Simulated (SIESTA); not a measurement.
Nb3Si:

```
CELL_PARAMETERS angstrom
4.22000 0.00000 0.00000
0.00000 4.22000 0.00000
0.00000 0.00000 4.22000
ATOMIC_POSITIONS crystal
Nb 0.50000 0.50000 0.00000
Nb 0.50000 0.00000 0.50000
Nb 0.00000 0.50000 0.50000
Si 0.00000 0.00000 0.00000
```

* Program: SIESTA 5.4.2
* Task: single point
* Functional: PBE
* Potentials or basis: PseudoDojo 0.4 standard (PBE files)
* Basis: DZP (energy shift 0.003 Ry; two zetas on semicore shells)
* Grid cutoff: 800 Ry
* Energy shift: 0.003 Ry
* k mesh: 6 × 6 × 6
* Occupations: fermi-dirac, width 0.05 eV
* Spin: no spin polarisation

On this cell: pressure -14.4 GPa; largest force zero by symmetry; band gap on the k mesh none (metal or under the smearing width).

The same run follows on a disturbed copy (atoms moved at random, drawn with an rms of 0.05 Å):

```
Nb Si
1.0
     4.22000    0.00000    0.00000
     0.00000    4.22000    0.00000
     0.00000    0.00000    4.22000
Nb Si
3 1
Direct
  0.50307 0.50118 0.00948
  0.51109 0.00876 0.50196
  0.00640 0.50804 0.50561
  0.99510 0.99512 0.00840
```

Problem. What does the disturbed cell give?

Solution. The energy (extrapolated to zero smearing) moves by +4.9 meV/atom; pressure -14.3 GPa; largest force 0.392 eV/Å; band gap on the k mesh none (metal or under the smearing width).

Forces in eV/Å, atoms in the order of the input:
```
Nb   0.069  0.145 -0.199
Nb  -0.276 -0.183  0.210
Nb  -0.010 -0.146  0.054
Si   0.218  0.184 -0.065
```

Stress tensor (GPa, compression positive):
```
-14.30   0.03  -0.04
  0.03 -14.27  -0.03
 -0.04  -0.03 -14.19
```

Caveats: the basis of atomic orbitals isn't converged, which shifts pressures, moduli and gaps.

Run times: of two timed runs behind this (PBE single point; inputs of 4 atoms), the shorter took 2.4 min of wall time and the longer 2.5 min, on one thread of Intel Xeon 6975P-C (Granite Rapids). Launch command of the longer: `siesta < Nb3Si.fdf > Nb3Si.out 2>&1`. The hosts were shared with other jobs, which can slow a run.
